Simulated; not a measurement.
CdCO3 (started from an entry of an open crystallographic database) was relaxed with 4 functionals in a plane-wave code, cell and atoms free, the symmetry of the start kept (meshes: PBE 6×6×6, r2SCAN 6×6×6, PBEsol 6×6×6, LDA 6×6×6). The values are computed, spin-unpolarised, and not measurements.

The LDA result:
```xyz
10
Lattice="2.4499 1.4144 5.2475 -2.4499 1.4144 5.2475 0.0000 -2.8289 5.2475" Properties=species:S:1:pos:R:3 pbc="T T T"
Cd    0.0000    0.0000    0.0000
Cd    0.0000    0.0000    7.8713
C     0.0000    0.0000    3.9357
C     0.0000    0.0000   11.8070
O    -1.1686    1.4144    9.1832
O    -0.6406   -1.7193    9.1832
O     1.8092    0.3048    9.1832
O     1.1686   -1.4144    6.5594
O     0.6406    1.7193    6.5594
O    -1.8092   -0.3048    6.5594
```

Space group R-3c (No. 167), trigonal; conventional cell a = 4.900 Å, c = 15.743 Å, 10.91 Å³ an atom. Cd is surrounded by 6 O at 2.26 Å; C is surrounded by 3 O at 1.28 Å; O is surrounded by 1 C at 1.28 Å and 2 Cd at 2.26 Å.

Q: Order the functionals by the relaxed volume, smallest first.
A. PBEsol
B. PBE
C. r2SCAN
D. LDA

A: D (10.91 Å³/atom), A (11.42 Å³/atom), C (11.50 Å³/atom), B (12.00 Å³/atom).

Q: What lattice does r2SCAN give?

A: a = 4.945 Å, c = 16.300 Å; the volume differs by +5.5 % from LDA's. Cd has 6 O at 2.30 Å; C has 3 O at 1.29 Å; O has 1 C at 1.29 Å and 2 Cd at 2.30 Å.

Q: What lattice does PBE give?

A: a = 4.999 Å, c = 16.637 Å; the volume differs by +10.0 % from LDA's. Cd has 6 O at 2.34 Å; C has 3 O at 1.30 Å; O has 1 C at 1.30 Å and 2 Cd at 2.34 Å.

Q: Held at the r2SCAN cell, what mean stress do LDA and PBE find, and does its sign point to their own minimum?

A: Yes. LDA -5.28 GPa, and its relaxed volume is -5.2 % from r2SCAN's; PBE +5.34 GPa, and its relaxed volume is +4.3 % from r2SCAN's. Compression counts positive, so a positive stress asks for a larger cell.

The PAW potentials are those of the set soft_1; totals can't be set beside those of other sets.

Wall times with 10 atoms in the input: LDA single point, 2.7 s; PBE band structure, 4.2 s; PBEsol relaxation, 12 s; LDA relaxation, 13 s; PBE relaxation, 16 s; r2SCAN relaxation, 18 s. They ran on 4 threads of Intel Xeon 6975P-C (Granite Rapids). Launch command: `dft run input.yaml --threads 4 --pin off --max-ram 7372MiB --backend cpu --events-out ev --progress --plain --runs-dir out`. Each time covers all that its run computed. The hosts were shared, so the times are rough. The program was a development build.
